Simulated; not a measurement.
Runs of the program on ZrS2. The structure is trigonal, space group P-3m1 (No. 164). The conventional cell has a = 3.691 Å, b = 3.691 Å, c = 6.041 Å, α = 90.00°, β = 90.00°, γ = 120.00°. Zr (site symmetry -3m) has 6 S at 2.57 Å as nearest neighbours. Around S (site symmetry 3m) lie 3 Zr at 2.57 Å. The cell is a database's computed one.

```tsv
task	level	cell	k mesh	cutoff (eV)	smearing	points for each segment of the path	atoms under strain	mesh quality	gap on the mesh (eV)	pressure (GPa)	relaxed volume (Å³/atom)	largest force (eV/Å)
single point	PBE	as given	8 × 8 × 5	420	gaussian 0.014 eV	-	-	not flagged	1.05	0.5	-	0.04
single point	PBE	as given	8 × 8 × 5	420	gaussian 0.03 eV	-	-	not flagged	1.05	0.5	-	0.04
relaxation of cell and atoms	BLYP+D3(BJ)	relaxed	8 × 8 × 5	420	fermi-dirac 0.05 eV	-	-	not flagged	0.59	0.0	21.48	0.01
band structure	r2SCANh	as given	4 × 4 × 3	500	fermi-dirac 0.05 eV	4	-	coarse	(a)	(c)	-	0.09
band structure	revPBE	as given	8 × 8 × 5	420	fermi-dirac 0.05 eV	14	-	not flagged	1.10	(b)	-	0.10
elastic constants	PBE	as given	6 × 6 × 4	420	fixed	-	relaxed	not flagged	1.06	0.4	-	-
relaxation of cell and atoms	revPBE+D3(BJ)	relaxed	8 × 8 × 5	420	fermi-dirac 0.05 eV	-	-	not flagged	0.52	0.0	20.98	-
band structure	r2SCAN0	as given	4 × 4 × 3	500	fermi-dirac 0.05 eV	4	-	coarse	2.85	-0.6	-	0.18
relaxation of cell and atoms	BLYP	relaxed	8 × 8 × 5	420	fermi-dirac 0.05 eV	-	-	not flagged	1.36	0.0	36.84	-
relaxation of cell and atoms	PBE+D4	relaxed	8 × 8 × 5	420	fermi-dirac 0.05 eV	-	-	not flagged	0.83	0.0	22.38	-
elastic constants	LDA	as given	6 × 6 × 4	420	fixed	-	relaxed	not flagged	(d)	-3.0	-	-
single point	PBE	as given	8 × 8 × 5	420	gaussian 0.029 eV	-	-	not flagged	1.05	0.5	-	0.04
```

Alike in all rows: potentials or basis built-in PAW; no spin polarisation.

Question: Fill in the values left out.

Answer: (a) 1.98; (b) 2.0; (c) -0.1; (d) 1.01.

Caveats: some runs use coarse meshes; odd divisions of the mesh miss points on the zone boundary, where band edges often lie, so the gap on the mesh can be too wide (some runs); the PAW data sets come from PBE, with cores solved anew for the run's functional, which leaves a small shift of forces and pressure (some runs); this functional lacks dispersion, which binds the layers, so the pressure and a relaxed spacing across them are unreliable (some runs); the plane-wave basis is chosen anew once the cell has moved, so the energies of steps on either side of that aren't comparable (some runs); the k mesh misses the band edges, so the gap on the mesh is wider than the one along the path (some runs); the thresholds are loose for stress (some runs); the volume moved by over 15 % (some runs).

A k mesh can miss the band edges, and the runs leave out spin-orbit coupling on Zr.

Cost: 12 timed runs behind this (inputs of 3 atoms) needed 3 s to 5.9 min of wall time each (median 23 s), on 2 threads of Intel Xeon at 2.5 GHz (Skylake/Cascade Lake). Of these: PBE single point (3 runs), 3 to 4.2 s each; PBE+D4 cell relaxation, 21 s; revPBE+D3(BJ) cell relaxation, 25 s; LDA elastic-constant run, 68 s; BLYP cell relaxation, 2 min; r2SCAN0 band structure, 5.9 min. Launch command: `dft run input.yaml --threads 2 --pin off --max-ram 5632MiB --backend cpu --events-out ev --progress --plain --runs-dir out`. This isn't a like-for-like benchmark. The hosts were shared, so the times are rough. The program was a development build.
